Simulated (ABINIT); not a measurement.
MgZnO2:

```
Zn Mg O
1.0
     3.30570    0.00000    0.00000
    -1.65285    2.86282    0.00000
     0.00000    0.00000    5.20910
Zn Mg O
1 1 2
Direct
  0.66667 0.33333 0.00318
  0.33333 0.66667 0.49674
  0.66667 0.33333 0.38934
  0.33333 0.66667 0.88273
```

The cell comes from a database or a generator and needn't be the stable form of this composition.

| Property | Result |
| --- | --- |
| Program | ABINIT 10.8.3 (patched build) |
| Task | relaxation of cell and atoms |
| Functional | LDA |
| Potentials or basis | JTH PAW LDA v2.0 |
| Cutoff | 626 eV |
| k mesh | 9 × 9 × 5 |
| Occupations | fermi-dirac, width 0.05 eV |
| Spin | no spin polarisation |

At the start: pressure -9.6 GPa; volume 12.32 Å³/atom.

Q: Where does the relaxation end?

A: Over 10 steps the energy falls by 30.4 meV/atom and the volume is 11.40 Å³/atom (-7.5 %); space group P3m1 (No. 156, to 0.05 Å).

The path:
```
step  energy change (eV)  largest force (eV/Å)  pressure (GPa)  volume (Å³)
   1              0.0000                0.2807           -9.62        49.30
   2             -0.0733                0.2127           -6.36        47.86
   3             -0.1205                0.0632            0.87        45.35
   4             -0.1212                0.0679           -0.02        45.62
   5             -0.1213                0.0593           -0.02        45.62
   6             -0.1215                0.0243           -0.01        45.62
   7             -0.1215                0.0230           -0.01        45.62
   8             -0.1216                0.0070            0.00        45.61
   9             -0.1216                0.0078            0.00        45.61
  10             -0.1216                0.0101            0.00        45.61
```

Final structure:
```
Zn Mg O
1.0
     3.22570    0.00000    0.00000
    -1.61285    2.79353    0.00000
     0.00000    0.00000    5.06114
Zn Mg O
1 1 2
Direct
  0.66667 0.33333 0.00230
  0.33333 0.66667 0.49643
  0.66667 0.33333 0.38760
  0.33333 0.66667 0.88567
```

Caveat: the atomic spheres overlap.

Timing: the LDA cell relaxation behind this (4 atoms in its input) needed 22 min of wall time on one thread of Intel Xeon 6975P-C (Granite Rapids). Command: `abinit run.abi > log 2>&1`. The host was shared with other jobs, which can slow a run.
